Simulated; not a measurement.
A plane-wave DFT run (scalar-relativistic PAW potentials unless the input names others): input and command.

```yaml
crystal:
  lattice:
    - [0.0, 7.8540179452, 0.0]
    - [7.8540179452, 0.0, 0.0]
    - [-3.9270089726, -3.9270089726, -5.6555102909]
  atoms:
    - { symbol: Zn, position: [0.7500004378, 0.7384244892, 0.5] }
    - { symbol: Zn, position: [0.2499995622, 0.7384244892, 0.5] }
    - { symbol: Zn, position: [0.7500004378, 0.2615755108, 0.5] }
    - { symbol: Zn, position: [0.2499995622, 0.2615755108, 0.5] }
    - { symbol: Cd, position: [-0.0130339564, 0.7369660436, -0.0260679128] }
    - { symbol: Cd, position: [0.7565162674, 0.2565162674, 0.0130325348] }
    - { symbol: Cd, position: [0.256517689, 0.256517689, 0.013035378] }
    - { symbol: S, position: [0.8631264138, 0.1131260565, 0.7262521131] }
    - { symbol: S, position: [0.3631256992, 0.1131260565, 0.7262521131] }
    - { symbol: S, position: [0.8677619697, 0.6177615198, 0.7355230397] }
    - { symbol: S, position: [0.36776107, 0.6177615198, 0.7355230397] }
    - { symbol: S, position: [0.8845560231, 0.6448574334, 0.2691120463] }
    - { symbol: S, position: [0.3845564005, 0.6448579033, 0.2691128009] }
    - { symbol: S, position: [0.8845560231, 0.1242546129, 0.2691120463] }
    - { symbol: S, position: [0.3845564005, 0.1242548977, 0.2691128009] }
total_charge: -2
basis:
  ecutwfc: 420
kpoints:
  mp_grid: { grid: [4, 4, 4], shift: [0.5, 0.5, 0.5] }
hamiltonian:
  xc: pbesol
scf:
  occupations: { method: gaussian, width: 0.05 }
  mixing: { algorithm: anderson, beta: 0.05, ndim: 4 }
output:
  forces: true
  eigenvalues: true
  stress: true
```

```bash
dft run input.yaml --threads 4 --pin off --max-ram 9216MiB --backend cpu --events-out ev --progress --plain --runs-dir out
```

Abridged log:
```
Warning: the atoms were moved onto the symmetric positions of the space group found under crystal.symmetry.tolerance 1.0e-5 (fractional; ...
Warning: crystal.symmetry: narrowed to the stabiliser of the k-point mesh — unitary ops 4 → 2; excluded 2 operations that carry a point of the 4×4×4 mesh (shift [0.5, 0.5, 0.5]) off the mesh (the run samples exactly the mesh kpoints.mp_grid names, as under crystal.symmetry.detect: false, and its converged state has the mesh's symmetry, not the crystal's; ε∞, the Born charges and the force constants of a linear response (`dielectric:` by the response, `phonons.method: dfpt`) are averaged over those of the crystal's operations that the state keeps within a tolerance, where `mesh_tensors`, `unave ...
Basis set: ecut = 420 eV, 6807 PW (Γ), exchange–correlation on 108×108×108 points (8 copies of the dense FFT grid, shifted against one another)
Bands: 95, of which v1, the nominal top of the filled ones, is band 79 counted from 1 (78 counted from 0)
Symmetry: 2 space group operations
k-points: 20 of 64 (time reversal used)
SCF iter   1: F=—  HF=-44727.281273 eV  |F-HF|=—  |Δ(HF+E_count)|=         —  Δρ=6.47e-2  dr2=1.60e1  ethr=1.77e-3  ⟨swp⟩=6.3  Hψ=9408  notcnv=0  defer=78
SCF iter   2: F=—  HF=-44726.448274 eV  |F-HF|=—  |Δ(HF+E_count)|=   8.33e-1  Δρ=5.80e-2  dr2=1.34e1  ethr=1.77e-3  ⟨swp⟩=1.0  Hψ=2200  notcnv=0  defer=93  κ⁻¹=1.0e0(r=1)
SCF iter   3: F=—  HF=-44722.672607 eV  |F-HF|=—  |Δ(HF+E_count)|=    3.78e0  Δρ=1.35e-2  dr2=1.25e0  ethr=1.77e-3  ⟨swp⟩=4.5  Hψ=3563  notcnv=0  defer=90  κ⁻¹=9.9e-6(r=2)
automatic band count: iteration 3 solves 92 bands in place of 95: the levels show a gap, and the empty bands left out lie too high to hold charge; the band table lists the bands solved (type scf.n_extra_bands for more)
SCF iter   4: F=—  HF=-44722.510174 eV  |F-HF|=—  |Δ(HF+E_count)|=   1.62e-1  Δρ=1.99e-2  dr2=9.62e-1  ethr=7.93e-4  ⟨swp⟩=3.0  Hψ=3633  notcnv=0  defer=154  κ⁻¹=1.2e-6(r=3)
SCF iter   5: F=—  HF=-44722.567333 eV  |F-HF|=—  |Δ(HF+E_count)|=   5.72e-2  Δρ=1.78e-2  dr2=9.20e-1  ethr=6.09e-4  ⟨swp⟩=3.2  Hψ=3413  notcnv=0  defer=154  κ⁻¹=5.5e-5(r=3)
SCF iter   6: F=—  HF=-44722.253411 eV  |F-HF|=—  |Δ(HF+E_count)|=   3.14e-1  Δρ=8.83e-3  dr2=2.41e-1  ethr=5.83e-4  ⟨swp⟩=2.4  Hψ=3138  notcnv=0  defer=142  κ⁻¹=2.1e-2(r=3)
SCF iter   7: F=—  HF=-44722.102857 eV  |F-HF|=—  |Δ(HF+E_count)|=   1.51e-1  Δρ=3.27e-3  dr2=5.36e-2  ethr=1.53e-4  ⟨swp⟩=2.0  Hψ=2697  notcnv=0  defer=142  κ⁻¹=1.7e-2(r=3)
SCF iter   8: F=—  HF=-44722.096929 eV  |F-HF|=—  |Δ(HF+E_count)|=   5.93e-3  Δρ=3.36e-3  dr2=4.67e-2  ethr=3.39e-5  ⟨swp⟩=1.2  Hψ=2124  notcnv=0  defer=141  κ⁻¹=1.1e-4(r=3)
   ...
SCF iter  31: F=—  HF=-44722.078379 eV  |F-HF|=—  |Δ(HF+E_count)|=   4.20e-6  Δρ=1.90e-5  dr2=2.56e-6  ethr=2.58e-9  ⟨swp⟩=2.0  Hψ=2775  notcnv=0  defer=141  κ⁻¹=1.3e-2(r=3)
SCF iter  32: F=—  HF=-44722.078378 eV  |F-HF|=—  |Δ(HF+E_count)|=   3.27e-7  Δρ=1.73e-5  dr2=2.34e-6  ethr=1.62e-9  ⟨swp⟩=1.0  Hψ=1695  notcnv=0  defer=141  κ⁻¹=8.6e-4(r=3)
SCF iter  33: F=—  HF=-44722.078378 eV  |F-HF|=—  |Δ(HF+E_count)|=   5.51e-7  Δρ=1.20e-5  dr2=1.18e-6  ethr=1.48e-9  ⟨swp⟩=2.0  Hψ=3035  notcnv=0  defer=141  κ⁻¹=6.6e-5(r=3)
SCF iter  34: F=—  HF=-44722.078378 eV  |F-HF|=—  |Δ(HF+E_count)|=   1.62e-7  Δρ=1.24e-5  dr2=1.03e-6  ethr=7.46e-10  ⟨swp⟩=1.4  Hψ=1702  notcnv=0  defer=141  κ⁻¹=2.2e-3(r=3)
SCF iter  35: F=—  HF=-44722.078378 eV  |F-HF|=—  |Δ(HF+E_count)|=   3.64e-9  Δρ=1.19e-5  dr2=9.51e-7  ethr=6.54e-10  ⟨swp⟩=1.0  Hψ=1695  notcnv=0  defer=141  κ⁻¹=1.5e-3(r=3)
SCF iter  36: F=—  HF=-44722.078378 eV  |F-HF|=—  |Δ(HF+E_count)|=   3.58e-7  Δρ=8.51e-6  dr2=3.27e-7  ethr=6.02e-10  ⟨swp⟩=2.0  Hψ=2795  notcnv=0  defer=141  κ⁻¹=1.2e-3(r=3)
SCF iter  37: F=—  HF=-44722.078378 eV  |F-HF|=—  |Δ(HF+E_count)|=   3.10e-8  Δρ=7.92e-6  dr2=2.77e-7  ethr=2.07e-10  ⟨swp⟩=1.0  Hψ=1695  notcnv=0  defer=141  κ⁻¹=4.3e-4(r=3)
SCF iter  38: F=-44722.078378 eV  HF=-44722.078378 eV  |F-HF|=3.11e-8  |Δ(HF+E_count)|=   4.78e-8  Δρ=4.74e-6  dr2=8.82e-8  ethr=6.33e-11  ⟨swp⟩=11.4  Hψ=9036  notcnv=0
SCF 1 converged in 38 iterations: F = -44722.078378 eV  dr2 = 8.82e-8
SCF converged after 38 iterations
Stability not checked: this state was not tested for a lower state beside it, because the mixer in use, unlike msr1, does not test its closes by its own steps (another_mixer; see scf.mixing.algorithm and scf.lower_state_search)
Free energy (F): -44722.078378 eV
Harris-Foulkes:  -44722.078378 eV  (|F-HF|=3.11e-8)
Internal energy: -44722.078264 eV  (E = F + TS)
E sigma→0 (E₀):  -44722.078321 eV
Entropy (-TS):   -0.000114 eV (-0.008 meV/atom)
Fermi energy:    6.463939 eV
--- Forces (eV/Å), atoms counted from 1 ---
  atom   1  Zn     0.78376162    -0.00068522     0.73870114
  atom   2  Zn    -0.71498445    -0.00157412    -0.54069631
  atom   3  Zn    -0.78376162     0.00068522     0.73870114
  atom   4  Zn     0.71498445     0.00157412    -0.54069631
  atom   5  Cd     0.00000000     0.00000000  -112.99599172
  atom   6  Cd    -0.00018514    -0.14112800    -0.01781878
  atom   7  Cd     0.00018514     0.14112800    -0.01781878
  atom   8  S      0.00000000     0.00000000    -0.03255524
  atom   9  S      0.00000000     0.00000000     0.03078062
  atom  10  S      0.00000000     0.00000000   111.89406302
  atom  11  S      0.00000000     0.00000000     0.21693443
  atom  12  S      0.18353339     0.13081471     0.13244356
  atom  13  S      0.18145422    -0.13008014     0.13067474
  atom  14  S     -0.18145422     0.13008014     0.13067474
  atom  15  S     -0.18353339    -0.13081471     0.13244356
--- Stress (GPa, compression-positive) ---
       -2.911783      -0.008657       0.000000
       -0.008657      -4.354838       0.000000
        0.000000       0.000000      68.066365
  P = ⅓ Tr σ = 20.2666 GPa (202.666 kbar)
```

Apart from outputs and empty bands, the input differs from a reference run on usual settings in kpoints.mp_grid.shift: not typed → [0.5, 0.5, 0.5]; scf.mixing.algorithm: not typed → "anderson"; scf.mixing.beta: not typed → 0.05; scf.mixing.ndim: not typed → 4. The reference, at the same geometry (not necessarily relaxed), gave pressure 20.29 GPa (with the neutralising background of the charged cell), largest force 112.998 eV/Å, gap on the mesh 0.06 eV. This run converged in 38 SCF iterations (reference: 13) with an energy at zero smearing 0.14 meV/atom above the reference's, pressure 20.27 GPa (with the neutralising background of the charged cell), largest force 112.996 eV/Å, gap on the mesh 0.18 eV.

Timing: 3 timed runs behind this (inputs of 4 to 15 atoms) needed 17 to 52 s of wall time each, on 4 threads (processor not recorded). For example: PBEsol single point (15 atoms), 17 s; PBEsol cell relaxation (4 atoms), 17 s. This isn't a like-for-like benchmark. The program was a development build.
